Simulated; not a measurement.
Starting structure of a cell relaxation (symmetry kept):

```cif
data_structure
_symmetry_space_group_name_H-M 'Pnma'
_symmetry_Int_Tables_number 62
_cell_length_a 5.9291
_cell_length_b 3.5636
_cell_length_c 6.9918
_cell_angle_alpha 90.000
_cell_angle_beta 90.000
_cell_angle_gamma 90.000
_cell_volume 147.73
loop_
_atom_site_label
_atom_site_type_symbol
_atom_site_symmetry_multiplicity
_atom_site_Wyckoff_symbol
_atom_site_fract_x
_atom_site_fract_y
_atom_site_fract_z
_atom_site_occupancy
Ca1 Ca 4 c 0.24907 0.25000 0.88814 1
F1 F 4 c 0.47858 0.25000 0.16574 1
F2 F 4 c 0.64349 0.75000 0.42648 1
```

Method: DFT PBE, scalar-relativistic, plane waves, PAW.

Cutoff 420 eV; k points 4×6×4 on the computed 12-atom cell (Γ-centred); Gaussian smearing, width 0.02 eV; no spin polarisation.

**Question.** What does it relax to?

**Answer.** The volume rises by 0.62 Å³/atom to 12.93 Å³/atom, and the energy falls by 6.8 meV/atom. Final structure:
```
Ca F
1.0
     6.00722    0.00000    0.00000
     0.00000    3.64727    0.00000
     0.00000    0.00000    7.08021
Ca F
4 8
Direct
  0.25209 0.25000 0.89604
  0.74791 0.75000 0.10396
  0.75209 0.25000 0.60396
  0.24791 0.75000 0.39604
  0.48650 0.25000 0.15936
  0.51350 0.75000 0.84064
  0.98650 0.25000 0.34064
  0.01350 0.75000 0.65936
  0.64092 0.75000 0.42130
  0.35908 0.25000 0.57870
  0.14092 0.75000 0.07870
  0.85908 0.25000 0.92130
```

This form isn't the usual stable structure of the compound.

Cost: 1 run of about 3.4 core-minutes, on Arm Neoverse V1 (shared hosts).